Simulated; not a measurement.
This script for an all-electron equation of state of AlP, space group F-43m with the Python package of the program (0.2.0) holds a mistake.

The script, `eos_lapw_alp.py`:
```python
"""All-electron equation of state of AlP."""

import dft as az
from ase.eos import EquationOfState
from ase.units import GPa
import numpy as np

VECTORS = np.array([
    [0.0, 2.7255, 2.7255],
    [2.7255, 0.0, 2.7255],
    [2.7255, 2.7255, 0.0],
])
SITES = [
    ("Al", [0.0, 0.0, 0.0]),
    ("P", [0.25, 0.25, 0.25]),
]


def crystal_on(cell):
    crystal = az.Crystal(lattice=az.Lattice.of(cell))
    for symbol, position in SITES:
        crystal = crystal.atom(symbol, position)
    return crystal


def main() -> None:
    volumes, energies = [], []
    for scale in np.linspace(0.92, 1.08, 5):
        cell = VECTORS * scale ** (1 / 3)
        base = (
            crystal_on(cell).calculation()
            .scf(tolerance=1e-09)
            .functional("pbe")
            .occupations("fixed")  # whole-number filling, right only where there is a gap
            .kpoints(6, 6, 6)
            .pseudopotentials("all_electron", lapw=True)
        )
        rep = base.run(threads=1).report()
        volumes.append(abs(np.linalg.det(cell)) / len(SITES))
        energies.append(rep["free_energy_ev"] / len(SITES))
        print(f"{scale:.3f} {volumes[-1]:9.4f} A^3/atom {energies[-1]:16.5f} eV/atom  (estimated basis error {1000 * rep['lapw_basis_errors']['total_ev_per_atom']:.2f} meV/atom)")
    v0, e0, bulk = EquationOfState(volumes, energies, eos="birchmurnaghan").fit()
    print(f"V0 = {v0:.4f} A^3/atom, B0 = {bulk / GPa:.1f} GPa")


if __name__ == "__main__":
    main()
```

```console
$ python eos_lapw_alp.py
Traceback (most recent call last):
  File "eos_lapw_alp.py", line 47, in <module>
    main()
    ~~~~^^
  File "eos_lapw_alp.py", line 38, in main
    rep = base.run(threads=1).report()
TypeError: 'dict' object is not callable
```

Find the fault and give the corrected script.

The fault: report is a dict, not a method. The correction:

```diff
--- before
+++ after
@@ -37,3 +37,3 @@
         )
-        rep = base.run(threads=1).report()
+        rep = base.run(threads=1).report
         volumes.append(abs(np.linalg.det(cell)) / len(SITES))
```

The mended script runs so:

Running `python eos_lapw_alp.py` prints:
```text
0.920   18.6263 A^3/atom      -7958.80226 eV/atom  (estimated basis error 0.12 meV/atom)
0.960   19.4361 A^3/atom      -7958.84933 eV/atom  (estimated basis error 0.12 meV/atom)
1.000   20.2460 A^3/atom      -7958.87321 eV/atom  (estimated basis error 0.12 meV/atom)
1.040   21.0558 A^3/atom      -7958.87810 eV/atom  (estimated basis error 0.12 meV/atom)
1.080   21.8656 A^3/atom      -7958.86745 eV/atom  (estimated basis error 0.12 meV/atom)
V0 = 20.8825 A^3/atom, B0 = 82.5 GPa
```

Notes:
- All-electron totals depend on functional, relativistic treatment and basis; only differences at equal settings carry meaning.
- Of the deposited cell: the entry's cell lengths or inner coordinates differ somewhat from later room-temperature determinations.
- The starting cell is as deposited in a crystallographic database; the results hold for this polymorph, which needn't be the stable one.
- Timing: 26 s on 1 thread of Arm Neoverse V1, on a shared host, peak memory 0.32 GiB.
